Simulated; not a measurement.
# TaSe2: relaxation and properties, part 2 of 4

Aim: for TaSe2, relax cell and atoms, compute bands, density of states and charges and compare with the cell as listed.

DFT PBE+D3(BJ), scalar-relativistic, plane waves, PAW.

### Step 3. The relaxation

Contents of input.yaml:

```yaml
crystal:
  lattice:
    - [3.5098476785, 0.0, 0.0]
    - [-1.7549238393, 3.039617253, 0.0]
    - [0.0, 0.0, 6.59959885]
  atoms:
    - { symbol: Ta, position: [0.0, 0.0, 0.0] }
    - { symbol: Se, position: [0.66666667, 0.33333333, 0.75339273] }
    - { symbol: Se, position: [0.33333333, 0.66666667, 0.24660727] }
basis:
  ecutwfc: 420
kpoints:
  mp_grid: { grid: [15, 15, 6] }
hamiltonian:
  xc: pbe
  dispersion: d3bj
scf:
  occupations: { method: gaussian, width: 0.1 }
output:
  forces: true
  stress: true
  eigenvalues: true
relax:
  adjacent_minimum: "off"
  f_tol: 0.005
  max_steps: 80
  cell: { stress_tol: 0.05 }
```

Launch:

```sh
$ dft run input.yaml --threads 1 --pin off --max-ram 2560MiB --backend cpu --events-out ev --progress --plain --runs-dir out
```

Output:

```text
Warning: RAYON_NUM_THREADS=1 ignored (pool sized by the plan → 1); use --threads N
Engine: dft, aarch64-unknown-linux-gnu
Pseudopotentials: kind: paw
Pseudopotential: Ta, paw, valence charge 13, recommended cutoff 420 eV (normal), Ta.paw
Pseudopotential: Se, paw, valence charge 16, recommended cutoff 420 eV (normal), Se.paw
Functional definition: PBE
  parameter kappa = 0.804
  parameter beta = 0.06672455060314922
  exchange = pbe_x(kappa = kappa, mu = beta*pi^2/3)
  correlation = pbe_c(beta = beta)
Crystal: 3 atoms, lattice volume = 70.408 Å³
Basis set: ecut = 420 eV, 1349 PW (Γ), exchange–correlation on 48×48×90 points (8 copies of the dense FFT grid, shifted against one another)
Bands: 27, of which v1, the nominal top of the filled ones, is band 23 counted from 1 (22 counted from 0)
Symmetry: 12 space group operations
Space group: P-3m1 (ITA 164), of the structure as read, at distance tolerance 4.1e-5 Å
k-points: 146 of 1350
Non-local potential: Ta, projectors of the file, l = 0: 3, l = 1: 2, l = 2: 2, l = 3: 1
Non-local potential: Se, projectors of the file, l = 0: 2, l = 1: 2, l = 2: 3, l = 3: 1
PAW form: soft (Blöchl's): semilocal exchange-correlation on the pseudo side does not see the compensation charge
PAW one-centre angular grid: Ta, 590 points (default); XC on 64 Gauss nodes
PAW one-centre angular grid: Se, 590 points (default); XC on 64 Gauss nodes
Initial density: superposition of atomic densities (neutral atoms: chi_scale 0, normalization atom), corrected by the library's trained network
Initial wavefunctions: pseudopotential atomic-orbital guess
Functional: x = pbe(κ = 0.804, μ = 0.2195149727645171), c = pbe(β = 0.06672455060314922)
SCF iter   1: F=—  HF=-20874.036819 eV  |F-HF|=—  |Δ(HF+E_count)|=         —  Δρ=1.86e-3  dr2=1.84e-3  ethr=1.77e-3  ⟨swp⟩=5.6  Hψ=16127  notcnv=0
preconditioner: auto → LDOS  [metal: Δε(μ)=0.030 eV  Ē_g=8.247 eV  σ=0.100 eV  W_gap=0.16  n_scr=22 (ndim 8)  ℏωp=18.2 eV  f_vac=0.097  D(μ)=1.74/eV (n_scr^D=10)  β→1.0]
SCF iter   2: F=—  HF=-20874.037772 eV  |F-HF|=—  |Δ(HF+E_count)|=   9.53e-4  Δρ=6.52e-4  dr2=5.09e-4  ethr=4.08e-6  ⟨swp⟩=2.2  Hψ=8475  notcnv=0
SCF iter   3: F=—  HF=-20874.037717 eV  |F-HF|=—  |Δ(HF+E_count)|=   5.56e-5  Δρ=1.51e-4  dr2=2.83e-5  ethr=1.13e-6  ⟨swp⟩=2.0  Hψ=4880  notcnv=0  defer=2
SCF iter   4: F=—  HF=-20874.037711 eV  |F-HF|=—  |Δ(HF+E_count)|=   5.49e-6  Δρ=3.92e-5  dr2=1.25e-6  ethr=6.29e-8  ⟨swp⟩=2.0  Hψ=5162  notcnv=0
iter 5 did not close the SCF: its close was put off for the readings that it lacked (scf_convergence_deferred on its scf_iter line)
SCF iter   5: F=-20874.037711 eV  HF=-20874.037711 eV  |F-HF|=2.08e-8  |Δ(HF+E_count)|=   7.22e-8  Δρ=9.15e-6  dr2=7.66e-8  ethr=2.77e-9  ⟨swp⟩=2.0  Hψ=7058  notcnv=0
SCF iter   6: F=-20874.037711 eV  HF=-20874.037711 eV  |F-HF|=2.14e-9  |Δ(HF+E_count)|=   1.39e-8  Δρ=1.95e-6  dr2=1.67e-9  ethr=1.70e-10  ⟨swp⟩=3.2  Hψ=15958  notcnv=0
SCF 1 converged in 6 iterations: F = -20874.037711 eV  dr2 = 1.67e-9
relax step   1: F+E_penalty+E_count = -20874.03771135 eV  Δ(F+E_penalty+E_count) = +0.000e0 eV  max|allowed force component| = 2.970e-1 eV/Å  Δτ_max = 0.0000 Å  P = -1.711 GPa  Ω = 70.408 Å³  (6 SCF iters, dr2 threshold 1.00e-7 eV, accepted)
Crystal: 3 atoms, lattice volume = 61.741 Å³
Basis set: ecut = 420 eV, 1209 PW (Γ), exchange–correlation on 48×48×90 points (8 copies of the dense FFT grid, shifted against one another)
Initial density: handed on by an earlier stage of this run
Initial wavefunctions: those handed on with the density
SCF iter   1: F=—  HF=-20874.353960 eV  |F-HF|=—  |Δ(HF+E_count)|=         —  Δρ=2.71e-2  dr2=2.06e0  ethr=3.10e-3  ⟨swp⟩=4.8  Hψ=14555  notcnv=0
preconditioner: auto → LDOS  [metal: Δε(μ)=0.025 eV  Ē_g=8.236 eV  σ=0.100 eV  W_gap=0.14  n_scr=22 (ndim 8)  ℏωp=19.5 eV  f_vac=0.011  D(μ)=1.50/eV (n_scr^D=4)  β→1.0]
SCF iter   2: F=—  HF=-20874.229143 eV  |F-HF|=—  |Δ(HF+E_count)|=   1.25e-1  Δρ=2.01e-2  dr2=1.04e0  ethr=3.10e-3  ⟨swp⟩=3.0  Hψ=7125  notcnv=0  defer=22
SCF iter   3: F=—  HF=-20874.051331 eV  |F-HF|=—  |Δ(HF+E_count)|=   1.78e-1  Δρ=2.32e-3  dr2=4.68e-3  ethr=2.32e-3  ⟨swp⟩=2.1  Hψ=5546  notcnv=0  defer=21
SCF iter   4: F=—  HF=-20874.050432 eV  |F-HF|=—  |Δ(HF+E_count)|=   8.99e-4  Δρ=6.10e-4  dr2=1.73e-4  ethr=1.04e-5  ⟨swp⟩=2.2  Hψ=6347  notcnv=0  defer=20
SCF iter   5: F=—  HF=-20874.050451 eV  |F-HF|=—  |Δ(HF+E_count)|=   1.86e-5  Δρ=8.01e-5  dr2=3.12e-6  ethr=3.84e-7  ⟨swp⟩=2.0  Hψ=5180  notcnv=0  defer=20
SCF iter   6: F=—  HF=-20874.050452 eV  |F-HF|=—  |Δ(HF+E_count)|=   1.70e-6  Δρ=2.44e-5  dr2=2.73e-7  ethr=6.67e-10  ⟨swp⟩=7.3  Hψ=19854  notcnv=0
SCF iter   7: F=-20874.050452 eV  HF=-20874.050452 eV  |F-HF|=2.34e-9  |Δ(HF+E_count)|=   1.91e-8  Δρ=8.97e-6  dr2=4.21e-8  ethr=6.06e-10  ⟨swp⟩=5.0  Hψ=15912  notcnv=0
SCF 2 converged in 7 iterations: F = -20874.050452 eV  dr2 = 4.21e-8
relax step   2: F+E_penalty+E_count = -20874.05045242 eV  Δ(F+E_penalty+E_count) = -1.274e-2 eV  max|allowed force component| = 5.994e-1 eV/Å  Δτ_max = 0.1944 Å  P = -0.357 GPa  Ω = 61.741 Å³  energy of the carried Pulay correction = +1.439e-3 eV  (7 SCF iters, dr2 threshold 3.00e-7 eV, accepted)
Crystal: 3 atoms, lattice volume = 64.268 Å³
Basis set: ecut = 420 eV, 1269 PW (Γ), exchange–correlation on 48×48×90 points (8 copies of the dense FFT grid, shifted against one another)
iter 1 solved again at ethr=6.42e-4 eV; its pass at ethr=3.10e-3 eV (dr2=2.89e-1 eV) is discarded
SCF iter   1: F=—  HF=-20874.165714 eV  |F-HF|=—  |Δ(HF+E_count)|=         —  Δρ=9.92e-3  dr2=2.89e-1  ethr=6.42e-4  ⟨swp⟩=1.0  Hψ=20392  notcnv=0
preconditioner: auto → LDOS  [metal: Δε(μ)=0.015 eV  Ē_g=8.474 eV  σ=0.100 eV  W_gap=0.08  n_scr=22 (ndim 8)  ℏωp=19.1 eV  f_vac=0.031  D(μ)=1.43/eV (n_scr^D=4)  β→1.0]
SCF iter   2: F=—  HF=-20874.148333 eV  |F-HF|=—  |Δ(HF+E_count)|=   1.74e-2  Δρ=8.11e-3  dr2=1.64e-1  ethr=6.42e-4  ⟨swp⟩=2.9  Hψ=5769  notcnv=0
SCF iter   3: F=—  HF=-20874.121122 eV  |F-HF|=—  |Δ(HF+E_count)|=   2.72e-2  Δρ=9.08e-4  dr2=8.09e-4  ethr=3.65e-4  ⟨swp⟩=2.0  Hψ=5695  notcnv=0  defer=2
SCF iter   4: F=—  HF=-20874.121014 eV  |F-HF|=—  |Δ(HF+E_count)|=   1.08e-4  Δρ=1.55e-4  dr2=1.58e-5  ethr=1.80e-6  ⟨swp⟩=2.0  Hψ=7326  notcnv=0  defer=2
SCF iter   5: F=—  HF=-20874.120990 eV  |F-HF|=—  |Δ(HF+E_count)|=   2.40e-5  Δρ=5.33e-5  dr2=1.67e-6  ethr=3.51e-8  ⟨swp⟩=2.0  Hψ=7086  notcnv=0  defer=2
SCF iter   6: F=-20874.120990 eV  HF=-20874.120990 eV  |F-HF|=3.39e-8  |Δ(HF+E_count)|=   3.52e-7  Δρ=1.82e-5  dr2=1.29e-7  ethr=6.67e-10  ⟨swp⟩=6.3  Hψ=18338  notcnv=0
SCF 3 converged in 6 iterations: F = -20874.120990 eV  dr2 = 1.29e-7
relax step   3: F+E_penalty+E_count = -20874.12099048 eV  Δ(F+E_penalty+E_count) = -7.054e-2 eV  max|allowed force component| = 8.487e-2 eV/Å  Δτ_max = 0.0561 Å  P = -0.932 GPa  Ω = 64.268 Å³  energy of the carried Pulay correction = +1.000e-3 eV  (6 SCF iters, dr2 threshold 3.00e-7 eV, accepted)
Crystal: 3 atoms, lattice volume = 62.735 Å³
Basis set: ecut = 420 eV, 1221 PW (Γ), exchange–correlation on 48×48×90 points (8 copies of the dense FFT grid, shifted against one another)
iter 1 solved again at ethr=5.81e-5 eV; its pass at ethr=3.10e-3 eV (dr2=2.62e-2 eV) is discarded
SCF iter   1: F=—  HF=-20874.130755 eV  |F-HF|=—  |Δ(HF+E_count)|=         —  Δρ=3.60e-3  dr2=2.60e-2  ethr=5.81e-5  ⟨swp⟩=2.0  Hψ=20652  notcnv=0
preconditioner: auto → LDOS  [metal: Δε(μ)=0.019 eV  Ē_g=8.428 eV  σ=0.100 eV  W_gap=0.11  n_scr=22 (ndim 8)  ℏωp=19.3 eV  f_vac=0.018  D(μ)=1.40/eV (n_scr^D=2)  β→1.0]
SCF iter   2: F=—  HF=-20874.129522 eV  |F-HF|=—  |Δ(HF+E_count)|=   1.23e-3  Δρ=2.72e-3  dr2=1.73e-2  ethr=5.77e-5  ⟨swp⟩=2.5  Hψ=6804  notcnv=0
SCF iter   3: F=—  HF=-20874.126243 eV  |F-HF|=—  |Δ(HF+E_count)|=   3.28e-3  Δρ=2.72e-4  dr2=4.56e-5  ethr=3.84e-5  ⟨swp⟩=2.0  Hψ=5273  notcnv=0
SCF iter   4: F=—  HF=-20874.126242 eV  |F-HF|=—  |Δ(HF+E_count)|=   1.12e-6  Δρ=7.46e-5  dr2=3.32e-6  ethr=1.01e-7  ⟨swp⟩=2.2  Hψ=7046  notcnv=0
SCF iter   5: F=-20874.126242 eV  HF=-20874.126242 eV  |F-HF|=6.42e-8  |Δ(HF+E_count)|=   2.55e-7  Δρ=1.38e-5  dr2=1.31e-7  ethr=6.67e-10  ⟨swp⟩=6.6  Hψ=20692  notcnv=0
SCF 4 converged in 5 iterations: F = -20874.126242 eV  dr2 = 1.31e-7
relax step   4: F+E_penalty+E_count = -20874.12624237 eV  Δ(F+E_penalty+E_count) = -5.252e-3 eV  max|allowed force component| = 4.509e-2 eV/Å  Δτ_max = 0.0269 Å  P = +0.395 GPa  Ω = 62.735 Å³  energy of the carried Pulay correction = +1.264e-3 eV  (5 SCF iters, dr2 threshold 3.00e-7 eV, accepted)
Crystal: 3 atoms, lattice volume = 63.008 Å³
Basis set: ecut = 420 eV, 1245 PW (Γ), exchange–correlation on 48×48×90 points (8 copies of the dense FFT grid, shifted against one another)
iter 1 solved again at ethr=2.40e-6 eV; its pass at ethr=3.10e-3 eV (dr2=1.08e-3 eV) is discarded
SCF iter   1: F=—  HF=-20874.126631 eV  |F-HF|=—  |Δ(HF+E_count)|=         —  Δρ=6.16e-4  dr2=1.10e-3  ethr=2.40e-6  ⟨swp⟩=2.0  Hψ=18485  notcnv=0
preconditioner: auto → LDOS  [metal: Δε(μ)=0.007 eV  Ē_g=8.435 eV  σ=0.100 eV  W_gap=0.04  n_scr=22 (ndim 8)  ℏωp=19.3 eV  f_vac=0.019  D(μ)=1.41/eV (n_scr^D=2)  β→1.0]
SCF iter   2: F=—  HF=-20874.126550 eV  |F-HF|=—  |Δ(HF+E_count)|=   8.13e-5  Δρ=4.66e-4  dr2=5.32e-4  ethr=2.40e-6  ⟨swp⟩=2.0  Hψ=4903  notcnv=0
SCF iter   3: F=—  HF=-20874.126466 eV  |F-HF|=—  |Δ(HF+E_count)|=   8.35e-5  Δρ=5.19e-5  dr2=3.03e-6  ethr=1.18e-6  ⟨swp⟩=2.0  Hψ=4876  notcnv=0
SCF iter   4: F=—  HF=-20874.126462 eV  |F-HF|=—  |Δ(HF+E_count)|=   3.96e-6  Δρ=1.54e-5  dr2=1.68e-7  ethr=6.67e-10  ⟨swp⟩=6.7  Hψ=19976  notcnv=0
SCF iter   5: F=-20874.126462 eV  HF=-20874.126462 eV  |F-HF|=1.04e-9  |Δ(HF+E_count)|=   1.05e-8  Δρ=2.76e-6  dr2=3.16e-9  ethr=3.73e-10  ⟨swp⟩=3.0  Hψ=15302  notcnv=0
SCF 5 converged in 5 iterations: F = -20874.126462 eV  dr2 = 3.16e-9
relax step   5: F+E_penalty+E_count = -20874.12646238 eV  Δ(F+E_penalty+E_count) = -2.200e-4 eV  max|allowed force component| = 1.107e-2 eV/Å  Δτ_max = 0.0010 Å  P = -0.074 GPa  Ω = 63.008 Å³  energy of the carried Pulay correction = +1.217e-3 eV  (5 SCF iters, dr2 threshold 3.00e-7 eV, accepted)
Crystal: 3 atoms, lattice volume = 62.994 Å³
iter 1 solved again at ethr=1.67e-8 eV; its pass at ethr=3.10e-3 eV (dr2=7.54e-6 eV) is discarded
SCF iter   1: F=—  HF=-20874.126481 eV  |F-HF|=—  |Δ(HF+E_count)|=         —  Δρ=8.31e-5  dr2=7.51e-6  ethr=1.67e-8  ⟨swp⟩=2.0  Hψ=18906  notcnv=0
preconditioner: auto → LDOS  [metal: Δε(μ)=0.021 eV  Ē_g=8.431 eV  σ=0.100 eV  W_gap=0.12  n_scr=22 (ndim 8)  ℏωp=19.3 eV  f_vac=0.019  D(μ)=1.41/eV (n_scr^D=2)  β→1.0]
SCF iter   2: F=—  HF=-20874.126475 eV  |F-HF|=—  |Δ(HF+E_count)|=   5.97e-6  Δρ=4.46e-5  dr2=1.64e-6  ethr=1.67e-8  ⟨swp⟩=2.0  Hψ=5215  notcnv=0
SCF iter   3: F=—  HF=-20874.126475 eV  |F-HF|=—  |Δ(HF+E_count)|=   3.61e-7  Δρ=4.92e-6  dr2=1.86e-8  ethr=3.64e-9  ⟨swp⟩=2.0  Hψ=5245  notcnv=0
SCF iter   4: F=-20874.126475 eV  HF=-20874.126475 eV  |F-HF|=2.53e-9  |Δ(HF+E_count)|=   2.40e-9  Δρ=1.77e-6  dr2=3.19e-9  ethr=3.70e-11  ⟨swp⟩=5.1  Hψ=15919  notcnv=0
SCF 6 converged in 4 iterations: F = -20874.126475 eV  dr2 = 3.19e-9
relax step   6: F+E_penalty+E_count = -20874.12647507 eV  Δ(F+E_penalty+E_count) = -1.269e-5 eV  max|allowed force component| = 7.254e-4 eV/Å  Δτ_max = 0.0008 Å  P = +0.001 GPa  Ω = 62.994 Å³  energy of the carried Pulay correction = +1.219e-3 eV  (4 SCF iters, dr2 threshold 1.66e-8 eV, accepted)
Initial wavefunctions: pseudopotential atomic-orbital guess (no wavefunctions were taken with the density)
iter 1 solved again at ethr=2.65e-8 eV; its pass at ethr=3.10e-3 eV (dr2=1.19e-5 eV) is discarded
SCF iter   1: F=—  HF=-20874.125641 eV  |F-HF|=—  |Δ(HF+E_count)|=         —  Δρ=9.55e-5  dr2=6.68e-7  ethr=2.65e-8  ⟨swp⟩=3.9  Hψ=28486  notcnv=0
preconditioner: auto → LDOS  [metal: Δε(μ)=0.021 eV  Ē_g=8.432 eV  σ=0.100 eV  W_gap=0.12  n_scr=22 (ndim 8)  ℏωp=19.3 eV  f_vac=0.019  D(μ)=1.41/eV (n_scr^D=2)  β→1.0]
SCF iter   2: F=—  HF=-20874.125638 eV  |F-HF|=—  |Δ(HF+E_count)|=   2.85e-6  Δρ=1.42e-5  dr2=1.98e-7  ethr=1.48e-9  ⟨swp⟩=2.0  Hψ=7237  notcnv=0
SCF iter   3: F=—  HF=-20874.125638 eV  |F-HF|=—  |Δ(HF+E_count)|=   3.50e-7  Δρ=7.56e-6  dr2=4.23e-8  ethr=4.39e-10  ⟨swp⟩=2.0  Hψ=7091  notcnv=0
SCF iter   4: F=—  HF=-20874.125638 eV  |F-HF|=—  |Δ(HF+E_count)|=   1.19e-8  Δρ=1.46e-6  dr2=5.24e-10  ethr=9.39e-11  ⟨swp⟩=2.0  Hψ=7087  notcnv=0
SCF iter   5: F=-20874.125638 eV  HF=-20874.125638 eV  |F-HF|=1.46e-11  |Δ(HF+E_count)|=  2.91e-10  Δρ=2.52e-7  dr2=1.72e-11  ethr=1.00e-12  ⟨swp⟩=4.8  Hψ=21744  notcnv=0
SCF 7 converged in 5 iterations: F = -20874.125638 eV  dr2 = 1.72e-11
relax step   7: F+E_penalty+E_count = -20874.12563758 eV  Δ(F+E_penalty+E_count) = +8.375e-4 eV  max|allowed force component| = 9.785e-4 eV/Å  Δτ_max = 0.0000 Å  P = -0.011 GPa  Ω = 62.994 Å³  stress off target by 1.60e-2 GPa  SCF on the basis re-selected at this cell (its energy is not comparable with the rows above)  (5 SCF iters)
basis re-selected at this cell: Δ(F+E_penalty+E_count) = +8.375e-4 eV, ΔP = -0.012 GPa vs the last step (what re-selecting the basis moved, of the pressure what is left beyond the Pulay correction that the steps carried, after the strain that the cell walked since its last selection, with what the two solves' SCF thresholds leave and, on support functions, any second-order correction that the steps lacked; it is no measure of the basis error at this ecutwfc). This SCF's stress stands 1.60e-2 GPa from its target on what of the cell is left free (relax.cell.stress_tol is 5.00e-2 GPa) and its largest allowed force component is 9.78e-4 eV/Å (relax.f_tol is 5.00e-3 eV/Å): within both
SCF converged after 5 iterations
Free energy (F): -20874.125638 eV
Harris-Foulkes:  -20874.125638 eV  (|F-HF|=1.46e-11)
Internal energy: -20874.118586 eV  (E = F + TS)
E sigma→0 (E₀):  -20874.122112 eV
Entropy (-TS):   -0.007051 eV (-2.350 meV/atom)
Fermi energy:    12.573267 eV
--- Per-component energies (eV) ---
  E_band       = -839.253591
  E_kinetic    = 604.504197
  E_local      = -5286.538611  (includes V_loc(G=0)·N_el)
  E_nonlocal   = -1177.082798
  E_hartree    = 2548.495703
  E_xc         = -428.106822
  E_vxc        = -402.085705  (∫ρ·V_xc dr)
  E_paw        = -12219.130029  (= ΣΔE_a)
  E_vpaw       = 324.959055  (= ΣTr[D̂ρ^β])
  E_aug_tail   = -0.001012  (compensation charges beyond the density's cutoff)
  E_ewald      = -4914.864102
  E_disp       = -1.395113  (pairwise vdW)
  E_smearing   = -0.007051  (= −TS)
  E_closure    = 0.000000  (closes the sum)
  Σ components = -20874.125638   (vs F -20874.125638, Δ=0.00e0)
--- Forces (eV/Å), atoms counted from 1 ---
  atom   1  Ta    -0.00000000    -0.00000000     0.00000000
  atom   2  Se    -0.00000000    -0.00000000    -0.00097850
  atom   3  Se     0.00000000     0.00000000     0.00097850
  max |Σ_I F_I| component: 5.78e-19 eV/Å
--- Stress (GPa, compression-positive) ---
       -0.008052       0.000000       0.000000
        0.000000      -0.008052       0.000000
        0.000000       0.000000      -0.016036
  P = ⅓ Tr σ = -0.0107 GPa (-0.107 kbar)
--- Band table (eV; the first three rows and the last of 146) ---
  k-point 0: bands = ["-56.1279", "-35.3137", "-35.3137", "-35.3131", "-35.3131", "-35.3051", "-35.3048", "-35.3048", "-35.3048", "-35.3048", "-35.3045", "-22.5858", "-22.5858", "-22.5856", "-2.4444", "-0.7552", "5.6133", "9.5029", "9.5029", "11.7942", "12.2336", "12.6556", "12.6556", "12.8303", "12.8303", "16.2249", "16.2249"]
  k-point 1: bands = ["-56.1279", "-35.3138", "-35.3138", "-35.3130", "-35.3130", "-35.3050", "-35.3049", "-35.3049", "-35.3047", "-35.3047", "-35.3045", "-22.5858", "-22.5858", "-22.5856", "-2.3675", "-0.8974", "5.8935", "9.5179", "9.5179", "10.7975", "12.5827", "12.5827", "12.8236", "12.8236", "12.8625", "16.3619", "16.3619"]
  k-point 2: bands = ["-56.1279", "-35.3140", "-35.3140", "-35.3128", "-35.3128", "-35.3050", "-35.3050", "-35.3049", "-35.3046", "-35.3046", "-35.3046", "-22.5858", "-22.5858", "-22.5857", "-2.1581", "-1.2290", "6.6113", "9.5258", "9.5490", "9.5490", "12.4454", "12.4454", "12.8097", "12.8097", "13.2480", "16.6404", "16.6404"]
  k-point 145: bands = ["-56.1183", "-35.3146", "-35.3134", "-35.3134", "-35.3121", "-35.3041", "-35.3041", "-35.3041", "-35.3038", "-35.3033", "-35.3033", "-22.7341", "-22.7341", "-22.5338", "-0.3478", "-0.3478", "7.4170", "7.4170", "7.5105", "8.6359", "9.3022", "9.3022", "13.5948", "13.5948", "14.1133", "17.5142", "17.5142"]
--- Relaxed structure (6 steps of the walk, 6 accepted, 1 SCFs on fresh bases) ---
  F+E_penalty+E_count = -20874.12563758 eV   max|allowed force component| = 9.785e-4 eV/Å   (the final SCF, on the basis selected at the relaxed cell)
  cell:  # Å, volume = 62.9941 Å³
    - [3.4402240120204817, 2.8294899508520792e-11, -1.0476924784930886e-32]
    - [-1.720112006034745, 2.9793213891048116, -1.271907691221869e-32]
    - [-1.9699857969486557e-32, -3.898930223127548e-32, 6.146041336071702]
  atoms:
    - { symbol: Ta, position: [2.7792906967348813e-35, 1.2265181200718243e-34, -6.588873714519077e-83] }
    - { symbol: Se, position: [0.6666666666666666, 0.33333333333333337, 0.7286298558854325] }
    - { symbol: Se, position: [0.3333333333333334, 0.6666666666666666, 0.27137014411456756] }
```

Run time: 1.9 min. Hardware: 1 thread of Arm Neoverse V1, shared host; peak memory 0.49 GiB.

Relaxation path:

| step | energy from step 1 (eV/cell) | largest force component (eV/Å) | pressure (GPa) | volume (Å³) |
| --- | --- | --- | --- | --- |
| 1 | 0.0000 | 0.2970 | -1.71 | 70.41 |
| 2 | -0.0127 | 0.5994 | -0.36 | 61.74 |
| 3 | -0.0833 | 0.0849 | -0.93 | 64.27 |
| 4 | -0.0885 | 0.0451 | 0.39 | 62.74 |
| 5 | -0.0888 | 0.0111 | -0.07 | 63.01 |
| 6 | -0.0888 | 0.0007 | 0.00 | 62.99 |
| 7 | -0.0879 | 0.0010 | -0.01 | 62.99 |

Step 1 is the start. Step 7 repeats the geometry before it on a plane-wave basis chosen anew for that cell, so its energy need not be comparable with the rows above.

|  | before | after | change |
| --- | --- | --- | --- |
| a (Å) | 3.510 | 3.440 | -2.0 % |
| b (Å) | 3.510 | 3.440 | -2.0 % |
| c (Å) | 6.600 | 6.146 | -6.9 % |
| volume (Å³/atom) | 23.47 | 21.00 | -10.5 % |
| shortest distance (Å) | 2.599 | 2.594 | -0.2 % |
| space group (0.01 Å) | P-3m1 | P-3m1 | same |

Forces and stress were held to the start's 12 operations: a distortion of lower symmetry was not tested.

(Part 2 of 4 ends here.)
